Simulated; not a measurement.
# Al: equation of state with PBE

Al:

```xyz
1
Lattice="-1.5912 1.5912 1.5912 1.5912 -1.5912 1.5912 1.5912 1.5912 -1.5912" Properties=species:S:1:pos:R:3 pbc="T T T"
Al    0.0000    0.0000    0.0000
```

This isn't the form of Al at room conditions, which is fcc.

```yaml
Program: an electronic-structure code
Task: equation of state
Functional: PBE
Potentials_or_basis: all-electron LAPW, point nuclei
Basis_error_allowed: 0.002 eV/atom
k_mesh: 12 × 12 × 12
Occupations: fermi-dirac, width 0.1 eV
Spin: collinear spin, ferromagnetic start
Starting_moments: "[1.0] μB"
Fixed_moment: 1 μB
```

| Quantity | Value |
| --- | --- |
| Equilibrium volume | 18.57 Å³/atom (rough: see the caveat) |
| Bulk modulus | 57 GPa (rough) |

Energy against volume, from the lowest point:
```
volume (Å³/atom)  energy (meV/atom)
          15.149             135.11
          15.471             101.81
          15.793              73.37
          16.116              49.33
          16.438              29.35
          16.760              13.02
          17.083               0.00
```

All runs of the series together: 42 s on 1 thread of Arm Neoverse N1 (shared host).

Caveat: the minimum lies near or beyond the end of the volumes run; the total moment is fixed, so each spin has its own Fermi level.
